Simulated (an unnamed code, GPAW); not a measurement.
BaBiClO$_{2}$: GLLB-SC, run from Python

These are simulated results from GPAW 26.7.0, not measurements. The cell began as a database structure and was relaxed with r2SCAN+rVV10 in plane waves (unnamed code). It may be hypothetical. All runs are without spin polarisation.

Space group I4mm (No. 107), tetragonal; conventional cell a = 4.008 Å, c = 13.133 Å, 21.10 Å³ an atom. Ba is surrounded by 4 O at 2.59 Å and 4 Cl at 3.27 Å; Bi is surrounded by 4 O at 2.22 Å; Cl is surrounded by 4 Ba at 3.27 Å; O is surrounded by 2 Bi at 2.22 Å and 2 Ba at 2.59 Å.

GLLB-SC is a model potential. Its fundamental gap is the Kohn-Sham gap plus a derivative discontinuity, which the script evaluates at the band edges among the listed k points. Its total energy isn't variational and serves nothing here.

run.py reads:

```python
import json
from ase import Atoms
from gpaw import GPAW, PW, FermiDirac

atoms = Atoms(['Ba', 'Bi', 'Cl', 'O', 'O'],
              cell=[[-2.00414913, 2.00414913, 6.56671721], [2.00414913, -2.00414913, 6.56671721], [2.00414913, 2.00414913, -6.56671721]],
              scaled_positions=[[0.864668616, 0.864668616, 0.0], [0.166873558, 0.166873558, 0.0], [0.48878954, 0.48878954, 0.0], [0.739833643, 0.239833643, 0.5], [0.239833643, 0.739833643, 0.5]],
              pbc=True)
calc = GPAW(mode=PW(400), xc='GLLBSC', kpts={'size': (6, 6, 6), 'gamma': True},
            occupations=FermiDirac(0.02), maxiter=100, legacy_gpaw=True, txt='gpaw.txt')
atoms.calc = calc
res = {'energy': atoms.get_potential_energy(force_consistent=True)}
res['electrons'] = calc.get_number_of_electrons()
res['k'] = calc.get_ibz_k_points().tolist()
res['levels'] = [calc.get_eigenvalues(kpt=i).tolist() for i in range(len(res['k']))]
points = [[0.0, 0.0, 0.0], [0.0, 0.0, 0.5], [0.25, 0.25, 0.25], [0.0, 0.5, 0.0], [0.5, 0.5, -0.5], [0.273286, 0.726714, -0.273286], [-0.273286, 0.273286, 0.273286], [-0.046573, 0.046573, 0.5], [0.5, 0.5, -0.046573], [0.239583, 0.239583, 0.260417]]
bands = calc.fixed_density(kpts=points, symmetry='off', nbands=round(res['electrons']) // 2 + 6, convergence={'bands': -2}, txt='bands.txt')
res['points'] = [bands.get_eigenvalues(kpt=i).tolist() for i in range(len(points))]
homo, lumo = bands.get_homo_lumo()
potential = calc.hamiltonian.xc.response.calculate_discontinuity_potential(homo, lumo)
res['discontinuity'] = bands.hamiltonian.xc.response.calculate_discontinuity(potential)
json.dump(res, open('results.json', 'w'))
print('free energy (eV):', round(res['energy'], 5))
```

Command: `python run.py`.

The log gpaw.txt, trimmed of paths, versions and times, then the last line on the terminal. An iter line gives the energy in eV and the logarithms of the changes of orbitals (plane waves alone) and density (c: converged):

```
___ ___ ___ _ _ _
 |   |   |_  | | | |

 | | | | | . | | | |

 |__ |  _|___|_____|  26.7.0
 |___|_|

Input parameters:
  kpts: {gamma: True,
         size: (6, 6, 6)}
  maxiter: 100
  mode: {ecut: 400.0,
         name: pw}
  occupations: {fixmagmom: False,
                name: fermi-dirac,
                width: 0.02}
  xc: GLLBSC

System changes: positions, numbers, cell, pbc, initial_charges, initial_magmoms

Initialize ...

species:
  Ba:
    name:    Barium
    Z:       56.0
    valence: 10
    core:    46
    charge:  0.0  # [|e|]
    compensation charges:
      type: gauss
      rc: 0.37  # [Å]
      lmax: 2
    cutoffs:
      filter: 2.06  # [Å]
      core: 2.33  # [Å]
    projectors
    | kind |    occ | energy [eV] | rcut [Å] |

    |------|--------|-------------|----------|

    |   5s |  2.000 |     -33.195 |    1.164 |

    |   6s |  2.000 |      -4.543 |    1.164 |

    |   5p |  6.000 |     -18.426 |    1.164 |

    |    p |        |       0.000 |    1.164 |

    |    d |        |       0.000 |    1.164 |

    |    d |        |      27.211 |    1.164 |

    Using partial waves for Ba as LCAO basis

  Bi:
    name:    Bismuth
    Z:       83.0
    valence: 15
    core:    68
    charge:  0.0  # [|e|]
    compensation charges:
      type: gauss
      rc: 0.38  # [Å]
      lmax: 2
    cutoffs:
      filter: 2.23  # [Å]
      core: 2.33  # [Å]
    projectors
    | kind |    occ | energy [eV] | rcut [Å] |

    |------|--------|-------------|----------|

    |   6s |  2.000 |     -15.926 |    1.286 |

    |   6p |  3.000 |      -6.531 |    1.275 |

    |   5d | 10.000 |     -28.645 |    1.349 |

    |    s |        |      11.285 |    1.286 |

    |    p |        |      20.681 |    1.275 |

    |    d |        |      -1.433 |    1.349 |

    Using partial waves for Bi as LCAO basis

  Cl:
    name:    Chlorine
    Z:       17.0
    valence: 7
    core:    10
    charge:  0.0  # [|e|]
    compensation charges:
      type: gauss
      rc: 0.25  # [Å]
      lmax: 2
    cutoffs:
      filter: 1.40  # [Å]
      core: 1.49  # [Å]
    projectors
    | kind |    occ | energy [eV] | rcut [Å] |

    |------|--------|-------------|----------|

    |   3s |  2.000 |     -24.525 |    0.794 |

    |   3p |  5.000 |     -12.463 |    0.794 |

    |    s |        |       2.686 |    0.794 |

    |    p |        |      14.748 |    0.794 |

    |    d |        |       0.000 |    0.794 |

    Using partial waves for Cl as LCAO basis

  O:
    name:    Oxygen
    Z:       8.0
    valence: 6
    core:    2
    charge:  0.0  # [|e|]
    compensation charges:
      type: gauss
      rc: 0.21  # [Å]
      lmax: 2
    cutoffs:
      filter: 1.17  # [Å]
      core: 0.83  # [Å]
    projectors
    | kind |    occ | energy [eV] | rcut [Å] |

    |------|--------|-------------|----------|

    |   2s |  2.000 |     -28.986 |    0.688 |

    |   2p |  4.000 |     -13.358 |    0.598 |

    |    s |        |      -1.774 |    0.688 |

    |    p |        |      13.853 |    0.598 |

    |    d |        |       0.000 |    0.619 |

    Using partial waves for O as LCAO basis

Reference energy: -822491.907457  # eV

Spin-paired calculation

Convergence criteria:
[... 10 lines left out ...]
  ( 0  0 -1)  ( 0  0 -1)  ( 0  1  0)  ( 0  1  0)  ( 1  0  0)  ( 1  0  0)
  ( 0 -1  0)  (-1  0  0)  ( 0  0  1)  (-1 -1 -1)  ( 0  0  1)  (-1 -1 -1)

  ( 0  0 -1)  ( 0  0 -1)
  ( 1  1  1)  ( 1  1  1)
  ( 0 -1  0)  (-1  0  0)

216 k-points: 6 x 6 x 6 Monkhorst-Pack grid + [1/12,1/12,1/12]
30 k-points in the irreducible part of the Brillouin zone
       k-points in crystal coordinates                weights
   0:     0.00000000    0.00000000    0.00000000          1/216
   1:     0.16666667   -0.16666667    0.00000000          4/216
   2:     0.16666667   -0.16666667    0.16666667          4/216
   3:     0.16666667    0.00000000    0.00000000          8/216
   4:     0.16666667    0.16666667   -0.16666667          2/216
   5:     0.33333333   -0.33333333    0.00000000          4/216
   6:     0.33333333   -0.33333333    0.16666667          8/216
   7:     0.33333333   -0.33333333    0.33333333          4/216
   8:     0.33333333   -0.16666667    0.00000000         16/216
   9:     0.33333333   -0.16666667    0.16666667          8/216
          ...
  29:     0.50000000    0.50000000    0.50000000          1/216

Wave functions: Plane wave expansion
  Cutoff energy: 400.000 eV
  Number of coefficients (min, max): 1900, 1950
  Pulay-stress correction: 0.000000 eV/Ang^3 (de/decut=0.000000)
  Using FFTW library
  ScaLapack parameters: grid=1x1, blocksize=None
  Wavefunction extrapolation:
    Improved wavefunction reuse through dual PAW basis

Occupation numbers: Fermi-Dirac:
  width: 0.0200  # eV

Eigensolver
   Davidson(niter=2)

Densities:
  Coarse grid: 35*35*35 grid
  Fine grid: 70*70*70 grid
  Total Charge: 0.000000

Density mixing:
  Method: separate
  Backend: msr1
  Linear mixing parameter: 0.05
  old densities: 10
  Width of damping distribution: 1.1
  Damping of long wavelength oscillations: 20

Hamiltonian:
  XC and Coulomb potentials evaluated on a 70*70*70 grid
  Using the GLLBSC Exchange-Correlation functional
  External potential:
    NoExternalPotential

XC parameters: GLLBSC functional being used consists of
  -----------------------------------------------------------------------
  | Weight | Module     | Description                                   |

  -----------------------------------------------------------------------
  |  1.000 | SCREENING  | GGA_X_PBE_SOL with 2 nearest neighbor stencil |

  |  1.000 | RESPONSE   | eps=0.0500 eV                                 |

  |  1.000 | XC         | GGA_C_PBE_SOL with 2 nearest neighbor stencil |

  -----------------------------------------------------------------------

Total number of cores used: 1

Number of atoms: 5
Number of atomic orbitals: 26
Number of bands in calculation: 26
Number of valence electrons: 44
Bands to converge: occupied

... initialized

Initializing position-dependent things.

Density initialized from atomic densities
Creating initial wave functions:
  26 bands from LCAO basis set
Positions:
   0 Ba    -0.000000    0.000000   11.356069    ( 0.0000,  0.0000,  0.0000)
   1 Bi     0.000000   -0.000000    2.191623    ( 0.0000,  0.0000,  0.0000)
   2 Cl     0.000000   -0.000000    6.419485    ( 0.0000,  0.0000,  0.0000)
   3 O      0.000000    2.004149    3.149839    ( 0.0000,  0.0000,  0.0000)
   4 O      2.004149    0.000000    3.149839    ( 0.0000,  0.0000,  0.0000)

Unit cell:
           periodic     x           y           z      points  spacing
  1. axis:    yes   -2.004149    2.004149    6.566717    35     0.1095
  2. axis:    yes    2.004149   -2.004149    6.566717    35     0.1095
  3. axis:    yes    2.004149    2.004149   -6.566717    35     0.0810

  Lengths:   7.152273   7.152273   7.152273
  Angles:  147.454342 147.454342  46.691523

Effective grid spacing dv^(1/3) = 0.1350

iter:   1   -35.798363
iter:   2   -32.366430   -0.88  -0.95
iter:   3   -27.264014   -0.86  -1.00
iter:   4   -26.069593   -1.35  -1.31
iter:   5   -26.056554   -1.82  -1.49
iter:   6   -25.369370   -2.36  -1.74
iter:   7   -25.387139   -2.87  -2.41
iter:   8   -25.301663   -3.32  -2.32
iter:   9   -25.395931   -3.46  -2.47
iter:  10   -25.357061   -4.16  -2.88
iter:  11   -25.332686   -4.50  -3.33
iter:  12   -25.360215   -4.91  -3.25
iter:  13   -25.360299   -5.78  -3.91
iter:  14   -25.358552c  -6.90  -4.23c
iter:  15   -25.358868c  -7.24  -4.40c
iter:  16   -25.358609c  -7.88c -4.81c

Converged after 16 iterations.

Energy contributions relative to reference atoms: (reference = -822491.907457)

Kinetic:        +64.453491
Potential:      -50.934255
External:        +0.000000
XC:             -36.754952
Entropy (-ST):   -0.000000
Local:           -2.122894
SIC:             +0.000000
--------------------------
Free energy:    -25.358609
Extrapolated:   -25.358609

GLLBSC response reference energy: 3.38941 eV (from HOMO)

Showing only first 2 kpts
 Kpt  Band  Eigenvalues  Occupancy
  0    20      2.75464    2.00000
  0    21      2.75549    2.00000
  0    22      6.31259    0.00000
  0    23     10.12361    0.00000

  1    20      2.82517    2.00000
  1    21      3.13059    2.00000
  1    22      6.96415    0.00000
  1    23      9.52817    0.00000

Fermi level: 4.53774

Gap: 2.748 eV
Transition (v -> c):
  (s=0, k=2, n=21, [0.17, -0.17, 0.17]) -> (s=0, k=29, n=22, [0.50, 0.50, 0.50])
Direct/indirect transitions are different
Direct gap: 3.297 eV
Transition at: (s=0, k=29, n=21, [0.50, 0.50, 0.50])

free energy (eV): -25.35861
```

The gap in the log is over the mesh alone; results.json adds the listed points. GLLB-SC gives a gap of 3.91 eV (2.762 eV Kohn-Sham over the listed points plus 1.151 eV discontinuity). On the same cell, plane-wave PBE (unnamed code, 10×10×10 k points and the special points) gives a gap of 1.81 eV and r2SCAN a gap of 2.22 eV; on shared hosts these took about 39 and 76 core-seconds on the 5-atom cell. Spin-orbit coupling, left out in all these runs, can cut or reorder the gap by tenths of an eV, up to about 1 eV with Pb or Bi.

Spin-orbit coupling is left out; in compounds of Pb, Bi, Tl or Hg it can lower a gap by up to about 1 eV, split its edges or invert the bands.
